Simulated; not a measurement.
Sb: the effect of functional

Crystal: Sb.

```
Sb
1.0
     3.14308    0.00000    0.00000
     0.00000    4.37631    0.00000
    -0.03917    0.00000    4.43503
Sb
2
Direct
  0.01139 0.25000 0.24117
  0.98861 0.75000 0.75883
```

This isn't the form of Sb at room conditions, which is rhombohedral.

The cell isn't the ideal one: volume scaled by 1.02.

Alike in all runs:

```yaml
Program: an electronic-structure code
Task: single point
Potentials_or_basis: all-electron LAPW, scalar-relativistic
Cutoff: 201 eV (chosen from the basis error)
Basis_error_allowed: 0.001 eV/atom
k_mesh: 9 × 6 × 6
Occupations: fermi-dirac, width 0.05 eV
Spin: no spin polarisation
```

One run gave: pressure -3.2 GPa; largest force 0.03 eV/Å. Which functional did it use?
A. r2SCAN
B. PBEsol
C. LDA

B.

```csv
functional,pressure (GPa),largest force (eV/Å)
LDA,-4.2,0.04
PBEsol,-3.2,0.03
r2SCAN,-1.8,0.05
```

Runs at the PBE level aren't shown here.

Wall time of the runs with 2 atoms in the input: PBEsol single point, 29 s; LDA single point, 35 s; r2SCAN single point, 36 s. They ran on one thread of Intel Xeon at 2.7 GHz. The times give a sense of scale, and aren't a controlled comparison. The hosts were shared, and the program was a development build.
